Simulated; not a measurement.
The system is CuO.

```
Cu O
1.0
     4.16094    0.00000    0.00000
     0.00000    4.16094    0.00000
     0.00000    0.00000    3.88764
Cu O
3 3
Direct
  0.97755 0.98817 0.96033
  0.03967 0.52611 0.51817
  0.48116 0.99342 0.50592
  0.01104 0.50282 0.97548
  0.46136 0.98875 0.98674
  0.02922 0.00073 0.55336
```

The cell comes from a database or a generator and needn't be the stable form of this composition.

Base run:

| Property | Result |
| --- | --- |
| Program | unnamed code |
| Functional | PBE |
| Potentials or basis | built-in PAW |
| Cutoff | 420 eV (not typed: the program's choice for these potentials) |
| k mesh | 7 × 7 × 7 |
| Occupations | fermi-dirac, width 0.05 eV |
| Spin | no spin polarisation |
| Hubbard terms | Cu d U = 4.5 eV |

Its results: band gap on the k mesh none (metal or under the smearing width); pressure 18.8 GPa; largest force 10.143 eV/Å.

The run is repeated on the same cell with these changes: cutoff from 420 eV (not typed: the program's choice for these potentials) to 350 eV; hubbard terms from Cu d U = 4.5 eV to none; hubbard projectors from ortho-atomic (the default) to none. What comes out?

Band gap on the k mesh none (metal or under the smearing width); pressure 16.4 GPa; largest force 9.943 eV/Å.

Caveats: an odd number of electrons without spin polarisation forces a metal; a magnetic or distorted state may lie lower; the run has no spin polarisation; U without spin polarisation on a metal has little footing (some runs); so large a pressure means that the cell lies far from this level's equilibrium, or that cutoff or potentials fall short (some runs); the pressure holds a Pulay correction of +7.1 GPa for the finite cutoff (some runs); semilocal functionals often make such compounds metallic where correlation or magnetic order opens a gap, which also shifts bond lengths (some runs).

Wall times with 6 atoms in the input: PBE single point, 24 s; PBE+U band structure, 1.7 min. They ran on 2 threads of Arm Neoverse V1. Launch command: `dft run input.yaml --threads 2 --pin off --max-ram 5632MiB --backend cpu --events-out ev --progress --plain --runs-dir out`. This isn't a like-for-like benchmark. The hosts were shared with other jobs. The program was a development build.
